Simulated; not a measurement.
Superlattices of relaxed bulk AlN (P6_3mc, 10.65 Å³/atom, gap on the mesh 4.03 eV) and GaN in the same structure; m/n counts planes of the exchanged element, first for AlN. Cell and atoms are relaxed, and the formation energy counts from both relaxed end members.

Level of theory: DFT PBE, scalar-relativistic, plane waves, PAW.

Settings: cutoff 420 eV, Γ-centred mesh 12×12×4 on the computed 8-atom cell, Gaussian smearing of 0.02 eV; no spin polarisation.

Start (3/1 along [001]):

```
CELL_PARAMETERS angstrom
3.15662 0.00000 0.00000
-1.57831 2.73371 0.00000
0.00000 0.00000 10.12054
ATOMIC_POSITIONS crystal
Al 0.33333 0.66667 0.49961
Al 0.66667 0.33333 0.24961
N 0.33333 0.66667 0.19039
N 0.66667 0.33333 0.44039
Ga 0.33333 0.66667 0.99961
Al 0.66667 0.33333 0.74961
N 0.33333 0.66667 0.69039
N 0.66667 0.33333 0.94039
```

Question: Relax it.

Answer: The free energy falls by 9 meV/atom.

- formation energy (meV/atom): 6.3
- volume (Å³/atom): 10.92
- gap on the mesh (eV): 3.17

Relaxed structure:
```xyz
8
Lattice="3.1514 0.0000 0.0000 -1.5757 2.7292 0.0000 0.0000 0.0000 10.1612" Properties=species:S:1:pos:R:3 pbc="T T T"
Al    0.0000    1.8195    5.0797
Al    1.5757    0.9097    2.5754
N     0.0000    1.8195    1.9938
N     1.5757    0.9097    4.4877
Ga    0.0000    1.8195   10.1680
Al    1.5757    0.9097    7.5802
N     0.0000    1.8195    6.9908
N     1.5757    0.9097    9.4915
```

Time: 37 s on 2 threads of Intel(R) Xeon(R) Platinum 8175M CPU @ 2.50GHz (Skylake/Cascade Lake), with other jobs on the host, peak memory 0.52 GiB.